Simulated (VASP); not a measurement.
# AgCl (Fm-3m) in VASP: notebook

One crystal, AgCl, is run at these levels: PBE; tasks: single point.

Everything below comes from runs of VASP 6.6.1. Logs are shortened: lines on timing, memory, paths and dates and some standing lists are left out, and cuts for length are marked.

### Step 1. The undisturbed crystal

Symmetry: Fm-3m, No. 225, cubic system. The conventional cell has a = 5.546 Å, b = 5.546 Å, c = 5.546 Å, α = 90.00°, β = 90.00°, γ = 90.00°. Ag (site symmetry m-3m) is surrounded by 6 Cl at 2.77 Å. Around Cl (site symmetry m-3m) lie 6 Ag at 2.77 Å.

### Step 2. Single point, PBE (all atoms moved at random, cell strained at random)

Input file INCAR:

```
SYSTEM = AgCl
ALGO = Fast ; EDIFF = 1E-6
ENCUT = 520 ; GGA = PE
ISIF = 2 ; ISMEAR = 0
LASPH = .TRUE. ; LCHARG = .FALSE.
LREAL = .FALSE. ; LWAVE = .FALSE.
NBANDS = 16 ; NELM = 100
PREC = Accurate ; SIGMA = 0.02
```

Input file KPOINTS:

```
k-points
0
G
  8 8 8
  0 0 0
```

Input file POSCAR:

```
AgCl
1.0
    0.0031613910      2.6706821075      2.6674652535
    2.7360452530     -0.0402661380      2.7108927825
    2.6837436440      2.6618080275      0.0120354710
Ag Cl
1 1
Direct
    0.5004200999      0.4798730685      0.5285758073
   -0.0004200999      0.0201269315     -0.0285758073
```

Potentials or basis: VASP PAW PBE potentials, release 64 (Ag, Cl).

On the command line:

```bash
$ cat potpaw_PBE.64/Ag/POTCAR potpaw_PBE.64/Cl/POTCAR > POTCAR
$ mpirun -np 1 vasp_std > vasp.out
```

OUTCAR:

```text
SYSTEM = AgCl
   EDIFF = 1E-6
   ENCUT = 520
   GGA = PE
   ISIF = 2
   ISMEAR = 0
   LASPH = .TRUE.
   LREAL = .FALSE.
   NELM = 100
   PREC = Accurate

 ion  position               nearest neighbor table
   1  0.500  0.480  0.529-   2 2.53   2 2.58   2 2.67   2 2.76   2 2.79   2 2.85
   2  1.000  0.020  0.971-   1 2.53   1 2.58   1 2.67   1 2.76   1 2.79   1 2.85

  LATTYP: Found a triclinic cell.
 ALAT       =     6.5801902712
 B/A-ratio  =     0.5736372432
 C/A-ratio  =     0.5804382411
 COS(alpha) =     0.0011866450
 COS(beta)  =     0.3024959045
 COS(gamma) =     0.8601191990

  Lattice vectors:

 A1 = (  -2.7297224710,   5.3816303530,   2.6240377245)
 A2 = (   0.0031613910,   2.6706821075,   2.6674652535)
 A3 = (  -0.0523016090,   2.7020741655,  -2.6988573115)

Analysis of symmetry for initial positions (statically):
=====================================================================
 Subroutine PRICEL returns:
 Original cell was already a primitive cell.

 Routine SETGRP: Setting up the symmetry group for a
 triclinic supercell.

 Subroutine GETGRP returns: Found  1 space group operations
 (whereof  1 operations were pure point group operations)
 out of a pool of  2 trial point group operations.

The static configuration has the point symmetry C_1 .

Analysis of symmetry for dynamics (positions and initial velocities):
=====================================================================
 Subroutine PRICEL returns:
 Original cell was already a primitive cell.

 Routine SETGRP: Setting up the symmetry group for a
 triclinic supercell.

 Subroutine GETGRP returns: Found  1 space group operations
 (whereof  1 operations were pure point group operations)
 out of a pool of  2 trial point group operations.

The dynamic configuration has the point symmetry C_1 .

 Subroutine INISYM returns: Found  1 space group operations
 (whereof  1 operations are pure point group operations),
 and found     1 'primitive' translations

----------------------------------------------------------------------------------------

                                     Primitive cell

  volume of cell :      39.0343

  direct lattice vectors                    reciprocal lattice vectors
     0.003161391  2.670682107  2.667465254    -0.184872247  0.185539631  0.189343452
     2.736045253 -0.040266138  2.710892783     0.181074991 -0.183396470  0.183403035
     2.683743644  2.661808027  0.012035471     0.188227771  0.186751995 -0.187200291

  length of vectors
[... 84 lines left out ...]
   EDIFFG = 0.1E-04   stopping-criterion for IOM
   NSW    =      0    number of steps for IOM
   IBRION =     -1    ionic relax: 0-MD 1-quasi-New 2-CG
   NFREE  =      0    steps in history (QN), initial steepest desc. (CG)
   ISIF   =      2    stress and relaxation
   ISYM   =      2    0-nonsym 1-usesym 2-fastsym
   POTIM  = 0.5000    time-step for ionic-motion
   TEBEG  =    0.0;   TEEND  =   0.0 temperature during run
   PSTRESS=    0.0 pullay stress
   NELECT =      18.0000    total number of electrons
   NUPDOWN=      -1.0000    fix difference up-down
   EMIN   =  10.00;   EMAX   =-10.00  energy-range for DOS
   EFERMI =   0.00;   METHOD = LEGACY
   ISMEAR =     0;   SIGMA  =   0.02  broadening in eV -4-tet -1-fermi 0-gaus
   EFERMI_NEDOS =   21; number of points for ismear=-14 and -15
   IALGO  =     68    algorithm
   IMIX   =      4    mixing-type and parameters
     AMIX     =   0.40;   BMIX     =  1.00
     AMIX_MAG =   1.60;   BMIX_MAG =  1.00
  volume/ion in A,a.u.               =      19.52       131.71
  Fermi-wavevector in a.u.,A,eV,Ry     =   1.264785  2.390098 21.764995  1.599682
  Thomas-Fermi vector in A             =   2.398072
   LORBIT       =      0    0 simple, 1 ext, 2 COOP (PROOUT), +10 PAW based schemes
   GGA     = PE    functional components
   LHFCALC =     F    Hartree Fock is set to
   AEXX    =    0.0000 exact exchange contribution
   IVDW    =     0    specifies the selected vdW correction
   LEPSILON=     F    determine dielectric tensor
   LRPA    =     F    only Hartree local field effects (RPA)
 non-spin polarized calculation
 RMM-DIIS sequential band-by-band and
 Gauss-broadening in eV      SIGMA  =   0.02
  energy-cutoff  :      520.00
  volume of cell :       39.03
 maximum number of plane-waves:      1062
   NGX = 13   NGY = 15   NGZ = 13

 number of electron      18.0000002 magnetization

 Free energy of the ion-electron system (eV)
  ---------------------------------------------------
  ext. energy  EPLUGINS =         0.00000000
  ---------------------------------------------------
  free energy    TOTEN  =        -5.25993805 eV

  energy without entropy =       -5.25993805  energy(sigma->0) =       -5.25993805

 E-fermi :   5.1528     XC(G=0): -10.4309

 val. band max:        5.0654687284   @ k =   0.0000   0.0000   0.5000
 cond. band min:       5.9117115274   @ k =   0.0000   0.0000   0.0000
 fundamental gap:      0.8462427990
 Fermi energy:         5.1527679514

 k-point     1 :       0.0000    0.0000    0.0000
  band No.  band energies     occupation
      1     -10.8049      2.00000
      2       1.4886      2.00000
      3       1.6012      2.00000
      4       1.7788      2.00000
      5       2.1545      2.00000
      6       2.1682      2.00000
[... 433 lines left out ...]
      3       0.7137      2.00000
      4       1.1582      2.00000
      5       2.0604      2.00000
      6       2.5474      2.00000
[... 8 lines left out ...]
     15      19.6971      0.00000
     16      21.0141      0.00000

 [... further k-points ...]

------------------------ aborting loop because EDIFF is reached ----------------------------------------

  FORCE on cell =-STRESS in cart. coord.  units (eV):
  Direction    XX          YY          ZZ          XY          YZ          ZX
  --------------------------------------------------------------------------------------
  -------------------------------------------------------------------------------------
  Total        1.6258636      2.1759289      1.9413104     -0.0393451      0.1289070      0.0209125
  in kB       66.7341540     89.3117852     79.6817851     -1.6149322      5.2910352      0.8583625
  external PRESSURE =      78.5759081 kB  Pullay stress =       0.0000000 kB

 VOLUME and BASIS-vectors are now :
 -----------------------------------------------------------------------------
  energy-cutoff  :      520.00
  volume of cell :       39.03
      direct lattice vectors                 reciprocal lattice vectors
     0.003161391  2.670682107  2.667465254    -0.184872247  0.185539631  0.189343452
     2.736045253 -0.040266138  2.710892783     0.181074991 -0.183396470  0.183403035
     2.683743644  2.661808027  0.012035471     0.188227771  0.186751995 -0.187200291

 POSITION                                       TOTAL-FORCE (eV/Angst)
 -----------------------------------------------------------------------------------
      2.73310      2.72411      2.64210        -0.045852     -0.374888      0.237311
      2.66528      5.25449      2.73260         0.045852      0.374888     -0.237311
 -----------------------------------------------------------------------------------
    total drift:                                0.000019     -0.000302      0.000271

  FREE ENERGIE OF THE ION-ELECTRON SYSTEM (eV)
  ---------------------------------------------------
  free  energy   TOTEN  =        -5.2599380519 eV

  energy  without entropy=       -5.2599380519  energy(sigma->0) =       -5.25993805
```

OSZICAR:

```text
N       E                     dE             d eps       ncg     rms          rms(c)
DAV:   1     0.930884158045E+02    0.93088E+02   -0.87141E+03  8320   0.103E+03
DAV:   2    -0.253253512696E+01   -0.95621E+02   -0.87934E+02 10576   0.222E+02
DAV:   3    -0.542357624990E+01   -0.28910E+01   -0.28846E+01 10256   0.396E+01
DAV:   4    -0.543766677974E+01   -0.14091E-01   -0.14089E-01 10616   0.317E+00
DAV:   5    -0.543781379081E+01   -0.14701E-03   -0.14701E-03 10392   0.322E-01    0.813E+00
RMM:   6    -0.526867006131E+01    0.16914E+00   -0.26104E-01  8539   0.296E+00    0.545E+00
RMM:   7    -0.526029750554E+01    0.83726E-02   -0.49245E-02  8834   0.130E+00    0.206E+00
RMM:   8    -0.525990690401E+01    0.39060E-03   -0.36131E-03  9564   0.460E-01    0.386E-01
RMM:   9    -0.525990341587E+01    0.34881E-05   -0.79292E-04  9750   0.225E-01    0.620E-02
RMM:  10    -0.525993626823E+01   -0.32852E-04   -0.20535E-04  9792   0.110E-01    0.532E-02
RMM:  11    -0.525993697657E+01   -0.70833E-06   -0.56795E-05  9570   0.630E-02    0.688E-03
RMM:  12    -0.525993812102E+01   -0.11445E-05   -0.84159E-06  9506   0.216E-02    0.848E-03
RMM:  13    -0.525993805188E+01    0.69140E-07   -0.11627E-06  7133   0.808E-03
   1 F= -.52599381E+01 E0= -.52599381E+01  d E =-.117118E-12
```

Wall time 93 s (1 thread of Intel Xeon Platinum 8488C (Sapphire Rapids), shared host); peak memory 0.27 GiB.

Results:

- Free energy: -5.2599 eV
- Pressure: 7.9 GPa
- Largest force: 0.446 eV/Å
- Band gap on the k mesh: 0.85 eV, indirect (least direct gap 2.90 eV)

Forces in eV/Å, atoms in the order of the input:
```
Ag  -0.046 -0.375  0.237
Cl   0.046  0.375 -0.237
```

### Step 3. Single point, PBE (Cl replaced by I, lengths x 1.090, strained and moved within the space group)

Input file INCAR:

```
SYSTEM = AgI
PREC = Accurate
ENCUT = 520
EDIFF = 1E-6
ISMEAR = 0
SIGMA = 0.1
LREAL = .False.
LASPH = .True.
NELM = 100
ALGO = Normal
ISIF = 2
LWAVE = .False.
LCHARG = .False.
GGA = PE
NBANDS = 16
```

Input file KPOINTS:

```
Automatic mesh
0
Gamma
  6 6 6
  0 0 0
```

Input file POSCAR:

```
AgI
1.0
    0.0000000000      3.0237265347      3.0237265347
    3.0237265347      0.0000000000      3.0237265347
    3.0237265347      3.0237265347      0.0000000000
Ag I
1 1
Direct
    0.5000000000      0.5000000000      0.5000000000
    0.0000000000      0.0000000000      0.0000000000
```

Potentials or basis: VASP PAW PBE potentials, release 64 (Ag, I).

On the command line:

```bash
$ cat potpaw_PBE.64/Ag/POTCAR potpaw_PBE.64/I/POTCAR > POTCAR
$ mpirun -np 1 vasp_std > vasp.out
```

Run time: 13 s. Hardware: 1 thread of Intel Xeon Platinum 8488C (Sapphire Rapids), shared host; peak memory 0.18 GiB.

Results (log left out):

| Quantity | Value |
| --- | --- |
| Free energy | -4.5785 eV |
| Pressure | 2.2 GPa |
| Band gap on the k mesh | 0.58 eV, indirect (least direct gap 2.48 eV) |

Levels at points of the mesh, in eV from the valence-band top:
```csv
k point,band 5,band 6,band 7,band 8,band 9,band 10,band 11,band 12,band 13,band 14
"(0.00, 0.00, 0.00)",-3.33,-3.33,-1.43,-1.43,-1.43,1.05,8.11,8.11,8.11,9.15
"(0.50, 0.00, 0.00)",-3.10,-3.10,-2.75,0.00,0.00,3.27,5.26,5.26,6.14,10.62
"(0.50, 0.50, 0.00)",-3.01,-3.01,-2.80,-2.59,-2.59,0.58,5.49,9.50,10.06,10.06
```

Caveat: spin-orbit coupling is left out, which moves the levels of the heavy elements. A k mesh can miss the band edges.

### Step 4. Single point, PBE (one atom moved)

Input file INCAR:

```
SYSTEM = AgCl
ALGO = Fast ; EDIFF = 1E-7
ENCUT = 520 ; GGA = PE
ISIF = 2 ; ISMEAR = 0
LASPH = .True. ; LCHARG = .True.
LELF = .True. ; LREAL = .False.
LVHAR = .True. ; LWAVE = .False.
NBANDS = 16 ; NELM = 100
PREC = Accurate ; SIGMA = 0.02
```

Input file KPOINTS:

```
k-points
0
Gamma
  8 8 8
  0 0 0
```

Input file POSCAR:

```
AgCl
1.0
    0.0000000000      2.7731500000      2.7731500000
    2.7731500000      0.0000000000      2.7731500000
    2.7731500000      2.7731500000      0.0000000000
Ag Cl
1 1
Direct
    0.5270450571      0.4729549429      0.5270450571
    0.0000000000      0.0000000000      0.0000000000
```

Potentials or basis: VASP PAW PBE potentials, release 64 (Ag, Cl).

On the command line:

```bash
$ cat potpaw_PBE.64/Ag/POTCAR potpaw_PBE.64/Cl/POTCAR > POTCAR
$ mpirun -np 1 vasp_std > vasp.out
```

It took 33 s on 1 thread of Intel Xeon Platinum 8488C (Sapphire Rapids), shared host; peak memory 0.18 GiB.

It converged, with:

- Free energy: -5.3807 eV
- Pressure: 1.8 GPa
- Largest force: 0.198 eV/Å
- Band gap on the k mesh: 0.94 eV, indirect (least direct gap 2.72 eV)

Forces in eV/Å, atoms in the order of the input:
```
Ag   0.000 -0.198  0.000
Cl   0.000  0.198  0.000
```

Stress tensor (GPa, compression positive):
```
1.48 0.00 0.00
0.00 2.57 0.00
0.00 0.00 1.48
```

Levels at points of the mesh, in eV from the valence-band top:
| k point | band 6 | band 7 | band 8 | band 9 | band 10 | band 11 | band 12 | band 13 |
| --- | --- | --- | --- | --- | --- | --- | --- | --- |
| (0.00, 0.00, 0.00) | -2.38 | -2.04 | -2.04 | -1.78 | 0.94 | 10.77 | 10.77 | 10.78 |
| (0.50, 0.00, 0.00) | -2.06 | -1.75 | -0.01 | 0.00 | 4.30 | 6.54 | 7.71 | 7.77 |
| (0.50, 0.50, 0.00) | -2.03 | -1.95 | -1.94 | -1.85 | 2.42 | 7.95 | 8.66 | 11.62 |
| (0.50, 0.00, 0.50) | -2.19 | -1.95 | -1.95 | -1.86 | 2.42 | 8.04 | 8.72 | 11.54 |

### Step 5. Overview

```csv
potentials or basis,cell,k mesh,smearing,gap on the mesh (eV),pressure (GPa),largest force (eV/Å)
"VASP PAW PBE potentials, release 64 (Ag, Cl)","all atoms moved at random, cell strained at random",8 × 8 × 8,gaussian 0.02 eV,0.85,7.9,0.45
"VASP PAW PBE potentials, release 64 (Ag, I)","Cl replaced by I, lengths x 1.090, strained and moved within the space group",6 × 6 × 6,gaussian 0.1 eV,0.58,2.2,-
"VASP PAW PBE potentials, release 64 (Ag, Cl)",one atom moved,8 × 8 × 8,gaussian 0.02 eV,0.94,1.8,0.20
```

Alike in all rows: task single point; level PBE; no spin polarisation; cutoff (eV) 520.

Caveats: spin-orbit coupling is left out, which moves the levels of the heavy elements (some runs).

Absolute energies hang on the potentials; compare differences alone.
